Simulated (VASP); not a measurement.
A run of VASP 6.6.1:

INCAR

```
  PREC = Accurate
  ENCUT = 600
  EDIFF = 1E-6
  ISMEAR = -1
  SIGMA = 0.05
  LREAL = False
  LASPH = True
  NELM = 120
  ALGO = Normal
  ISIF = 3
  LWAVE = False
  LCHARG = False
  ISPIN = 2
  MAGMOM = 7 7 0 0 0
  LORBIT = 11
  LMAXMIX = 6
  GGA = 91
  IBRION = 2
  NSW = 40
  EDIFFG = -0.01
```

The input KPOINTS:

```
regular mesh
0
Gamma
  6 6 4
```

Contents of POSCAR:

```
Eu2O3
1.0
    3.7882997899      0.0000000000      0.0000000000
   -1.8941498949      3.2807638552      0.0000000000
    0.0000000000      0.0000000000      5.8208371100
Eu O
2 3
Direct
    0.3333333333      0.6666666667      0.2424440900
    0.6666666667      0.3333333333      0.7575559100
    0.3333333333      0.6666666667      0.6511035700
    0.6666666667      0.3333333333      0.3488964300
    0.0000000000      0.0000000000      0.0000000000
```

Potentials or basis: VASP PAW PBE potentials, release 64 (Eu, O).

Run with:

```sh
$ cat potpaw_PBE.64/Eu/POTCAR potpaw_PBE.64/O/POTCAR > POTCAR
$ mpirun -np 1 vasp_std > vasp.out
```

Hardware: 1 thread of AMD EPYC 9R14 (Zen 4), on a shared host.

Question: How long does it take, and how much memory?

Answer: Run time: 38 min on 1 thread of AMD EPYC 9R14 (Zen 4) (shared host), peak memory 0.27 GiB. Counts: scf iterations 194, k points 24, ion steps 18.
